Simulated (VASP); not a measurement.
A run of VASP 6.6.1:

Contents of INCAR:

```
  PREC = Accurate
  ENCUT = 520
  EDIFF = 1E-7
  ISMEAR = 0
  SIGMA = 0.02
  LREAL = False
  LASPH = True
  NELM = 100
  ALGO = Fast
  ISIF = 2
  LWAVE = False
  LCHARG = False
  GGA = PE
  NBANDS = 17
```

The input KPOINTS:

```
regular mesh
0
Gamma
  9 9 9
```

POSCAR

```
LiHF2
1.0
    1.5229457969      0.8792729973      4.4164152084
   -1.5229457969      0.8792729973      4.4164152084
    0.0000000000     -1.7585465001      4.4164151078
Li H F
1 1 2
Direct
    0.0000000000      0.0000000000      0.0000000000
    0.5000000000      0.5000000000      0.5000000000
    0.4134979631      0.4134979631      0.4134979631
    0.5865020369      0.5865020369      0.5865020369
```

Potentials or basis: VASP PAW PBE potentials, release 64 (Li_sv, H, F).

Command:

```bash
$ cat potpaw_PBE.64/Li_sv/POTCAR potpaw_PBE.64/H/POTCAR potpaw_PBE.64/F/POTCAR > POTCAR
$ mpirun -np 1 vasp_std > vasp.out
```

Hardware: 1 thread of AMD EPYC 9R45 (Zen 5) (shared host).

How long does it take, and how much memory?

Wall time 95 s on 1 thread of AMD EPYC 9R45 (Zen 5), with other jobs on the host, peak memory 0.19 GiB. Counts: scf iterations 19, k points 85.
